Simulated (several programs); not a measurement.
**Many methods on one cell: ZnCdS₂ (P-4m2)**

ZnCdS₂ (P-4m2) from a database structure, relaxed with r2SCAN in the unnamed code, was computed with several methods. The symmetry is P-4m2 (No. 115, tetragonal); a = 3.957 Å, c = 5.701 Å in the conventional setting, 22.32 Å³ an atom. Around Zn lie 4 S at 2.35 Å; around Cd lie 4 S at 2.53 Å; around S lie 2 Zn at 2.35 Å and 2 Cd at 2.53 Å. Spin-unpolarised throughout; all numbers are computed.

```cif
data_structure
_symmetry_space_group_name_H-M 'P-4m2'
_symmetry_Int_Tables_number 115
_cell_length_a 3.9571
_cell_length_b 3.9571
_cell_length_c 5.7009
_cell_angle_alpha 90.000
_cell_angle_beta 90.000
_cell_angle_gamma 90.000
_cell_volume 89.27
loop_
_atom_site_label
_atom_site_type_symbol
_atom_site_symmetry_multiplicity
_atom_site_Wyckoff_symbol
_atom_site_fract_x
_atom_site_fract_y
_atom_site_fract_z
_atom_site_occupancy
Zn1 Zn 1 d 0.00000 0.00000 0.50000 1
Cd1 Cd 1 b 0.50000 0.50000 0.00000 1
S1 S 2 g 0.50000 0.00000 0.27596 1
```

Gaps and times are for a single point on this cell; volume and bulk modulus come from each method's own relaxation or energy curve at fixed shape, which is too stiff where a cell has free coordinates or axes. Times are rough, from shared hosts (Arm Neoverse N1; Arm Neoverse V1), and each method has its own mesh and cell size. A dagger marks a closed or tiny gap in a crystal that DFT finds insulating: a failure of the method or a wrong SCF state. A double dagger marks a value from a curve with shape and coordinates held. A star marks a curve whose lowest point is an end point. PM6 (MOPAC), PM7 (MOPAC), GFN1-xTB (tblite), GFN2-xTB (tblite) treat a cluster of cells at its zone centre, which samples few k points: where these miss a band edge, the gap comes out too large for that reason alone. Gaps from k meshes are read at a limited set of points (mesh, symmetry points, PBE's band edges), so each method's own least gap may be somewhat smaller. Force fields have no electrons; where one was fitted to this phase, its volume and modulus reflect the fit. xTB and the PM methods were fitted mostly to molecules, and can miss a solid's gap by electronvolts. Minimal bases can be far off for gaps. Times of the plane-wave ladder aren't listed, since it ran on unlike processors and cards. GLLB-SC's gap includes the derivative discontinuity. G0W0 is at finite bands, cutoff and mesh. d marks a direct gap, i an indirect one (no mark: not told apart), a dash a value that wasn't computed or didn't pass its checks.

| method | kind | gap (eV) | own volume (Å³/atom) | bulk modulus (GPa) | atoms computed | processor time |
| --- | --- | --- | --- | --- | --- | --- |
| PBEsol | semilocal | – | 21.81 | – | 4 | – |
| CdTeZnSeHgS0.sw (LAMMPS) | force field | – | 22.16 | 75‡ | 4 | – |
| light PBE (260 eV and a coarse mesh) | light plane-wave | 1.40 d | – | – | 4 | 1.5 s |
| GFN1-xTB (tblite) | tight binding | 0.00† | 24.74*‡ | 45*‡ | cluster | – |
| GFN2-xTB (tblite) | tight binding | 0.63 | 23.63‡ | 39‡ | cluster | – |
| PBE/SZV (CP2K) | small basis | 1.29 d | 22.34‡ | 85‡ | 4 | – |
| PM7 (MOPAC) | semi-empirical | 5.78 | 22.48‡ | 112‡ | cluster | – |
| PBE | semilocal | 1.44 d | 22.93 | 61‡ | 4 | – |
| LDA | semilocal | 1.18 d | 21.07 | – | 4 | – |
| PBE/single zeta (GPAW) | small basis | 1.40 d | – | – | 4 | – |
| r2SCAN | semilocal | 1.93 d | 22.32 | 69‡ | 4 | – |
| PBE/DZVP (CP2K) | small basis | 1.42 d | 23.20‡ | 60‡ | 4 | – |
| GLLB-SC (GPAW) | model potential | 2.73 | – | – | 4 | – |
| PM6 (MOPAC) | semi-empirical | 2.64 | – | – | cluster | – |
| PBE+SOC | semilocal | 1.43 d | – | – | 4 | – |
| HSE06 | hybrid | 2.55 d | – | – | 4 | – |
| PBE0 | hybrid | 3.21 d | – | – | 4 | – |
| DDH-PBE0 | hybrid | 2.59 d | – | – | 4 | – |
| G0W0@PBE (120 eV screening cutoff) | many-body | 2.37 | – | – | 4 | – |
| HSE06+SOC | hybrid | 2.53 d | – | – | 4 | – |

Against HSE06 (2.55 eV) and with closed or daggered gaps left aside, the nearest gap at the points sampled is that of HSE06+SOC (-0.02 eV) and the farthest that of PM7 (MOPAC) (+3.23 eV). HSE06 is only a yardstick of convenience, and nearness to it can be luck.

Volumes against r2SCAN's: PBEsol -2.3 %, CdTeZnSeHgS0.sw (LAMMPS) -0.7 %, PBE +2.8 %, LDA -5.6 %.

Only the rows marked +SOC include spin-orbit coupling.
